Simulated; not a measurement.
The system is AgAu.

```
CELL_PARAMETERS angstrom
1.45759 0.84154 4.73064
-1.45759 0.84154 4.73064
0.00000 -1.68308 4.73064
ATOMIC_POSITIONS crystal
Au 0.50000 0.50000 0.50000
Ag 0.00000 0.00000 0.00000
```

The cell comes from a database or a generator and needn't be the stable form of this composition.

- Program: an electronic-structure code
- Task: relaxation of cell and atoms
- Functional: PBEsol0
- Potentials or basis: built-in PAW
- Cutoff: 420 eV (not typed: the program's choice for these potentials)
- k mesh: 6 × 6 × 6
- Occupations: fermi-dirac, width 0.05 eV
- Spin: no spin polarisation

At the start: volume 17.41 Å³/atom.

**Question.** How do energy, volume and symmetry change on relaxing?

**Answer.** It ends after 6 steps and the volume is 16.93 Å³/atom (-2.8 %); space group R-3m (No. 166, to 0.05 Å).

The path:
```csv
step,energy change (eV),largest force (eV/Å),volume (Å³)
1,0.0000,0.0000,34.82
2,-0.0032,0.0000,32.61
3,-0.0214,0.0000,33.84
4,-0.0216,0.0000,33.82
5,-0.0216,0.0000,33.85
6,-0.0208,0.0000,33.85
```

Final structure:
```yaml
crystal:
  lattice:
    - [1.45847, 0.84205, 4.59386]
    - [-1.45847, 0.84205, 4.59386]
    - [0.00000, -1.68410, 4.59386]
  atoms:
    - { symbol: Au, position: [0.50000, 0.50000, 0.50000] }
    - { symbol: Ag, position: [0.00000, 0.00000, 0.00000] }
```

Caveat: the k mesh is coarse (spacing up to 0.42 Å⁻¹), so the values aren't converged, least of all with exact exchange; the plane-wave basis is chosen anew once the cell has moved, so the energies of steps on either side of that aren't comparable; the PAW data sets come from PBE, with cores solved anew for the run's functional, which leaves a small shift of forces and pressure.

Cost: a run of the PBEsol0 cell relaxation behind this (2 atoms in its input) took 4.2 min of wall time on 2 threads of Intel Xeon Platinum 8259CL (Skylake/Cascade Lake), with a peak memory of 1.5 GiB. Command: `dft run input.yaml --threads 2 --pin off --max-ram 5632MiB --backend cpu --events-out ev --progress --plain --runs-dir out`. The host was shared with other jobs. The program was a development build.
